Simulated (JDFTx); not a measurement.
Write the native input for JDFTx 1.7.0 (patched build) that does the following.

```yaml
Task: single point
Functional: PBEsol
Potentials_or_basis: PseudoDojo-SR-PBEsol-0.4.1-standard with smoothed tails
Cutoff: 1252 eV
Density_cutoff: 10014 eV
k_mesh: 11 × 11 × 11
Occupations: fermi-dirac, width 0.05 eV
Spin: no spin polarisation
Local_potential_set_to_-Z/r_beyond: 6 bohr
Density_cutoff_over_wavefunction_cutoff: 8
Max_SCF_steps: 100
SCF_threshold_on_the_energy: 1e-09 Ha
Solver_of_the_electrons: scf
Further_solve_for_the_empty_bands: yes
```

CuPt:

```
Pt Cu
1.0
     1.36230    0.78652    4.24445
    -1.36230    0.78652    4.24445
     0.00000   -1.57305    4.24445
Pt Cu
1 1
Direct
  0.50287 0.50280 0.48886
  0.99536 0.98498 0.01210
```

The cell comes from a database or a generator and needn't be the stable form of this composition.

The cell isn't the ideal one: atoms moved at random, drawn with an rms of 0.05 Å.

The input as run:

CuPt.in

```
lattice \
    2.5743681748    -2.5743681748     0.0000000000 \
    1.4863121588     1.4863121588    -2.9726243175 \
    8.0208574794     8.0208574794     8.0208574794
coords-type Lattice
ion Pt     0.5028650000     0.5027980000     0.4888620000 1
ion Cu    -0.0046420000    -0.0150210000     0.0120970000 1

ion-species pseudo/Pt.upf
ion-species pseudo/Cu.upf
elec-cutoff 46 368
elec-ex-corr gga-PBEsol
kpoint-folding 11 11 11
elec-smearing Fermi 0.0018374661
elec-n-bands 26
electronic-SCF nIterations 100 energyDiffThreshold 1e-09
electronic-minimize nIterations 30 energyDiffThreshold 1e-7
converge-empty-states yes
forces-output-coords Cartesian

dump-name run.$VAR
dump End Ecomponents EigStats BandEigs Kpoints Forces Stress ElecDensity Dtot KEdensity
```

Potentials or basis: PseudoDojo-SR-PBEsol-0.4.1-standard with smoothed tails.

Run with:

```sh
$ jdftx -c 1 -i CuPt.in -o CuPt.out
```

Results of the run:

* Pressure: -4.2 GPa
* Largest force: 0.159 eV/Å
* Band gap on the k mesh: none (metal or under the smearing width)

Run time: 79 min on 1 thread of Arm Neoverse V2, with other jobs on the host, peak memory 2.2 GiB.
